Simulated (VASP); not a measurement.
A run of VASP 6.6.1:

The input INCAR:

```
PREC = Accurate ; ENCUT = 520
EDIFF = 1E-6 ; ISMEAR = 0
SIGMA = 0.05 ; LREAL = F
LASPH = T ; NELM = 100
ALGO = Normal ; ISIF = 2
LWAVE = F ; LCHARG = F
GGA = PE
```

File KPOINTS:

```
Automatic mesh
0
Gamma
  6 6 6
```

Contents of POSCAR:

```
GaAgSe2
6.8966
   -0.434424209031      0.434424209031      0.789011976916
    0.434424209031     -0.434424209031      0.789011976916
    0.434424209031      0.434424209031     -0.789011976916
Ag Se Ga
2 4 2
Direct
    0.7500000000      0.2500000000      0.5000000000
    0.0000000000      0.0000000000      0.0000000000
    0.1633000000      0.6250000000      0.0383000000
    0.8750000000      0.8367000000      0.4617000000
    0.5867000000      0.1250000000      0.9617000000
    0.3750000000      0.4133000000      0.5383000000
    0.2500000000      0.7500000000      0.5000000000
    0.5000000000      0.5000000000      0.0000000000
```

Potentials or basis: VASP PAW PBE potentials, release 64 (Ag, Se, Ga_d).

The run is started by

```bash
$ cat potpaw_PBE.64/Ag/POTCAR potpaw_PBE.64/Se/POTCAR potpaw_PBE.64/Ga_d/POTCAR > POTCAR
$ mpirun -np 1 vasp_std > vasp.out
```

Hardware: 1 thread of Intel(R) Xeon(R) 6975P-C (Granite Rapids) (shared host).

Problem. Estimate the wall time of this run.

Solution. Run time: 3.7 min on 1 thread of Intel(R) Xeon(R) 6975P-C (Granite Rapids) (shared host), peak memory 0.53 GiB. Counts: scf iterations 14, k points 30.
